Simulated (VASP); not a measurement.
# Ion-clamped dielectric tensor: finite fields on a mesh without the zone centre

Each of these inputs has this fault, where another one for the same material works.

| Material | Functional | What happens |
|---|---|---|
| BN, F-43m (no. 216) | HSE06 | stops |
| PbTe, Fm-3m (no. 225) | LDA | stops |
| C, Fd-3m (no. 227) | r2SCAN | stops |
| GaP, F-43m (no. 216) | PBEsol | stops |
| SiC, F-43m (no. 216) | PBEsol | stops |
| NaH, Fm-3m (no. 225) | HSE06 | stops |
| MgO, Fm-3m (no. 225) | PBE | stops |
| BAs, F-43m (no. 216) | PBEsol | stops |

VASP's message: «Your generating k-point grid is not commensurate with the symmetry of the lattice. This does not sit well in combination with the PEAD routines, sorry ... Suggested SOLUTIONS: ) If not already the case, use automatic k-point generation, ) and/or shift your grid to Gamma (G) (e.g. required for hexagonal, fcc, and fcc-orthorhombic lattices). ) and/or set KBLOWUP = .FALSE».

The input for BN that works:

INCAR:
```
ALGO = All
EDIFF = 1E-7
EFIELD_PEAD = 3*0.01
ENCUT = 460
GGA = PE
HFSCREEN = 0.2
ISMEAR = 0
KPAR = 1
LASPH = True
LCALCEPS = True
LCHARG = False
LHFCALC = True
LREAL = False
LWAVE = False
NELM = 120
PREC = Accurate
PRECFOCK = Normal
SIGMA = 0.02
```

KPOINTS:
```
Automatic mesh
0
Gamma
  7 7 7
  0 0 0
```

POSCAR:
```
BN
1.0
    0.0000000000      1.8034609035      1.8034609035
    1.8034609035      0.0000000000      1.8034609035
    1.8034609035      1.8034609035      0.0000000000
N B
1 1
Direct
    0.2500000000      0.2500000000      0.2500000000
    0.0000000000      0.0000000000      0.0000000000
```

Commands:
```
cat potpaw_PBE.64/N/POTCAR potpaw_PBE.64/B/POTCAR > POTCAR
mpirun -np 8 vasp_std > vasp.out
```

k mesh: 7 × 7 × 7 becomes 8 × 8 × 8.

Changes against the working input:
```
(KPOINTS)
-Gamma
-  7 7 7
+Monkhorst-Pack
+  8 8 8
```
